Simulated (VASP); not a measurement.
# AlAs: relaxation of the cell

AlAs, F-43m (no. 216), 2 atoms in the cell. PBE; PAW potentials As, Al (PBE set).

## Input

INCAR.step1:
```
ALGO = Normal
EDIFF = 1E-8
EDIFFG = -0.005
ENCUT = 430
GGA = PE
IBRION = 2
ISIF = 3
ISMEAR = 0
KPAR = 4
LASPH = T
LCHARG = F
LREAL = F
LWAVE = F
NELM = 120
NSW = 60
PREC = Accurate
SIGMA = 0.02
```

INCAR.step2, as INCAR.step1 but for:
```
- EDIFFG = -0.005
- IBRION = 2
+ EDIFFG = -0.001
+ IBRION = 1
```

KPOINTS:
```
k-points
0
Gamma
  10 10 10
```

POSCAR.step1:
```
AlAs
1.0
    0.0000000000      2.8304000000      2.8304000000
    2.8304000000      0.0000000000      2.8304000000
    2.8304000000      2.8304000000      0.0000000000
As Al
1 1
Direct
    0.7500000000      0.7500000000      0.7500000000
    0.0000000000      0.0000000000      0.0000000000
```

Commands (each step's output is kept before the next begins):
```
cat potpaw_PBE.64/As/POTCAR potpaw_PBE.64/Al/POTCAR > POTCAR
cp INCAR.step1 INCAR
cp POSCAR.step1 POSCAR
mpirun -np 4 vasp_std > vasp.out
cp CONTCAR POSCAR
cp INCAR.step2 INCAR
mpirun -np 4 vasp_std > vasp.out
```

## Result

- Volume (A^3): 47.097
- Pressure left (GPa): 0.00
- Ionic steps: 5
- SCF steps in all: 54

Ionic steps (each pass sets up its plane waves anew for its first cell):

| Pass | Step | Energy (eV) | Volume (A^3/atom) | Pressure (GPa) | SCF steps |
|---|---|---|---|---|---|
| 1 | 1 | -9.37450 | 22.6748 | 2.76 | 14 |
| 1 | 2 | -9.38572 | 23.9798 | -1.18 | 11 |
| 1 | 3 | -9.38897 | 23.5448 | 0.01 | 9 |
| 2 | 4 | -9.38918 | 23.5448 | 0.01 | 14 |
| 2 | 5 | -9.38918 | 23.5484 | -0.00 | 6 |

The volume after each pass is 23.5448, 23.5484 A^3/atom.

VASP 6.6.1 took 18 s on 4 cores (Intel Xeon Platinum 8488C (Sapphire Rapids)), a shared host.
